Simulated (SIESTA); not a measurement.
K2S: band structure with PBEsol

Crystal: K2S.

```
CELL_PARAMETERS angstrom
0.00000 3.70694 3.70694
3.70694 0.00000 3.70694
3.70694 3.70694 0.00000
ATOMIC_POSITIONS crystal
K 0.25000 0.25000 0.25000
K 0.75000 0.75000 0.75000
S 0.00000 0.00000 0.00000
```

The cell is a database's computed one.

```yaml
Program: SIESTA 5.4.2
Task: band structure
Functional: PBEsol
Potentials_or_basis: PseudoDojo 0.4 standard (PBEsol files)
Basis: DZP (energy shift 0.003 Ry; two zetas on semicore shells; d shell added on K)
Grid_cutoff: 800 Ry
Energy_shift: 0.003 Ry
k_mesh: 6 × 6 × 6
Occupations: fermi-dirac, width 0.05 eV
Spin: no spin polarisation
```

```json
{"Pressure": "-0.6 GPa", "Band gap on the k mesh": "2.34 eV, indirect (least direct gap 2.54 eV)", "Band gap along the path": "2.34 eV, indirect (least direct gap 2.54 eV)"}
```

Levels at the corners of the path, in eV from the valence-band top:
| point | band 8 | band 9 | band 10 | band 11 | band 12 | band 13 | band 14 | band 15 | band 16 | band 17 |
| --- | --- | --- | --- | --- | --- | --- | --- | --- | --- | --- |
| Γ | -12.45 | -9.57 | -0.20 | -0.20 | -0.20 | 2.34 | 5.42 | 5.42 | 7.64 | 7.64 |
| X | -12.39 | -9.32 | -0.77 | 0.00 | 0.00 | 3.47 | 5.23 | 6.55 | 6.62 | 7.60 |
| W | -12.40 | -9.32 | -0.39 | -0.39 | -0.02 | 3.66 | 5.72 | 5.72 | 6.85 | 7.27 |
| K | -12.40 | -9.32 | -0.57 | -0.21 | -0.01 | 3.68 | 5.41 | 6.25 | 6.75 | 6.76 |
| Γ | -12.45 | -9.57 | -0.20 | -0.20 | -0.20 | 2.34 | 5.42 | 5.42 | 7.64 | 7.64 |
| L | -12.58 | -9.36 | -0.64 | -0.06 | -0.06 | 4.71 | 4.96 | 5.80 | 5.80 | 7.62 |
| U | -12.40 | -9.32 | -0.57 | -0.21 | -0.01 | 3.68 | 5.41 | 6.25 | 6.75 | 6.76 |
| W | -12.40 | -9.32 | -0.39 | -0.39 | -0.02 | 3.66 | 5.72 | 5.72 | 6.85 | 7.27 |
| L | -12.58 | -9.36 | -0.64 | -0.06 | -0.06 | 4.71 | 4.96 | 5.80 | 5.80 | 7.62 |
| K | -12.40 | -9.32 | -0.57 | -0.21 | -0.01 | 3.68 | 5.41 | 6.25 | 6.75 | 6.76 |
| U | -12.40 | -9.32 | -0.57 | -0.21 | -0.01 | 3.68 | 5.41 | 6.25 | 6.75 | 6.76 |
| X | -12.39 | -9.32 | -0.77 | 0.00 | 0.00 | 3.47 | 5.23 | 6.55 | 6.62 | 7.60 |

It took 59 s on 1 thread of Arm Neoverse V2, on a shared host, peak memory 0.44 GiB.

Caveat: the basis of atomic orbitals isn't converged, which shifts pressures, moduli and gaps. Expect the measured gap to be larger: semilocal functionals such as PBEsol lack the derivative discontinuity.
